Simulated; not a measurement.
Runs of the program on ZrTiN2. Symmetry: P4/mmm, No. 123, tetragonal system. The conventional cell has a = 3.159 Å, b = 3.159 Å, c = 4.460 Å, α = 90.00°, β = 90.00°, γ = 90.00°. Zr (site symmetry 4/mmm) is surrounded by 6 N at 2.23 Å. Ti (site symmetry 4/mmm) is surrounded by 6 N at 2.23 Å. N (site symmetry 4/mmm) has 2 Ti at 2.23 Å and 4 Zr at 2.23 Å as nearest neighbours. N (site symmetry 4/mmm) has 2 Zr at 2.23 Å and 4 Ti at 2.23 Å as nearest neighbours. The cell comes from a database or a generator and needn't be the stable form of this composition.

| task | level | U | cell | k mesh | hubbard projectors | double counting | screening (1/Å) | share of exact exchange | mesh quality | gap on the mesh (eV) | pressure (GPa) | relaxed volume (Å³/atom) |
| --- | --- | --- | --- | --- | --- | --- | --- | --- | --- | --- | --- | --- |
| relaxation of cell and atoms | LDA+U | Ti d U = 3 eV, Zr d U = 3 eV | relaxed | 6 × 6 × 5 | ortho-atomic (the default) | fll (the default) | - | - | not flagged | none | 0.0 | 10.62 |
| relaxation of cell and atoms | LDA+U | Ti d U = 4 eV, Zr d U = 4 eV | relaxed | 6 × 6 × 5 | ortho-atomic (the default) | fll (the default) | - | - | not flagged | none | 0.0 | 10.68 |
| single point | HSE06 form with a typed share of exact exchange | - | as given | 4 × 4 × 3 | - | - | 0.15 | 0.25 | coarse | none | - | - |
| projected density of states | PBEsol+U | Ti d U = 1 eV, Zr d U = 1 eV | as given | 8 × 8 × 6 | ortho-atomic (the default) | fll (the default) | - | - | not flagged | none | (b) | - |
| relaxation of cell and atoms | LDA+U | Ti d U = 8 eV, Zr d U = 8 eV | relaxed | 6 × 6 × 5 | ortho-atomic (the default) | fll (the default) | - | - | not flagged | none | 0.0 | 11.07 |
| relaxation of cell and atoms | LDA+U | Ti d U = 5 eV, Zr d U = 5 eV | relaxed | 6 × 6 × 5 | ortho-atomic (the default) | fll (the default) | - | - | not flagged | none | 0.0 | (a) |
| single point | PBE0 | - | as given | 6 × 6 × 4 | - | - | - | - | not flagged | none | - | - |

Alike in all rows: potentials or basis built-in PAW; no spin polarisation; cutoff (eV) 420; smearing fermi-dirac 0.05 eV.

Q: Fill in the values left out.

A: (a) 10.74; (b) -8.7.

Caveats: some runs use coarse meshes; the PAW data sets come from PBE, with cores solved anew for the run's functional, which leaves a small shift of forces and pressure; U without spin polarisation on a metal has little footing (some runs); the plane-wave basis is chosen anew once the cell has moved, so the energies of steps on either side of that aren't comparable (some runs); the density of states is complete only up to the lowest level of the last band computed (some runs).

A k mesh can miss the band edges, and the runs leave out spin-orbit coupling on Zr.

A gap of «none» marks a metal or a gap under the smearing width.

Not every run made on this cell is shown here.

Run times: 7 timed runs behind this (inputs of 4 atoms) needed 2.9 to 26 s of wall time each (median 12 s), on 2 threads of various AMD EPYC, Arm Neoverse and Intel Xeon processors, plus one NVIDIA H100 GPU for one of the runs. Of these: LDA+U cell relaxation (4 runs), 6.8 to 12 s each on 2 threads; PBE0 single point, 26 s on one NVIDIA H100 GPU, with 2 threads. Each time covers all that its run computed. The hosts were shared, so the times are rough. The program was a development build.
